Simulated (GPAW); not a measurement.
# NbB2 in GPAW: the effect of strain uniaxial z

NbB2:

```
CELL_PARAMETERS angstrom
3.08600 0.00000 0.00000
-1.54300 2.67255 0.00000
0.00000 0.00000 3.17376
ATOMIC_POSITIONS crystal
Nb 0.00000 0.00000 0.00000
B 0.66667 0.33333 0.50000
B 0.33333 0.66667 0.50000
```

Alike in all runs:

```yaml
Program: GPAW 26.7.0
Task: single point
Functional: PBEsol
Potentials_or_basis: PAW data sets generated in the run's folder for this functional
Cutoff: 800 eV
Basis: pw
k_mesh: 8 × 8 × 7
Occupations: fermi-dirac, width 0.05 eV
Spin: no spin polarisation
Maxiter: 150
```

Problem. One run gave: pressure -0.7 GPa. Which strain uniaxial z did it use?
A. 0.01
B. 0
C. 0.04
D. -0.02
E. 0.02

Solution. B.

```csv
strain uniaxial z,pressure (GPa)
-0.04,12.2
-0.02,5.4
-0.01,2.3
0,-0.7
0.01,-3.4
0.02,-6.0
0.04,-10.7
```

Caveats: the density grid can change from cell to cell, which puts small steps into energies and stress.

Timing: 7 timed runs behind this (PBEsol single point; inputs of 3 atoms) needed 31 to 40 s of wall time each (median 33 s), on one thread of AMD EPYC 7R43 (Zen 3). The hosts were shared with other jobs, which can slow a run.
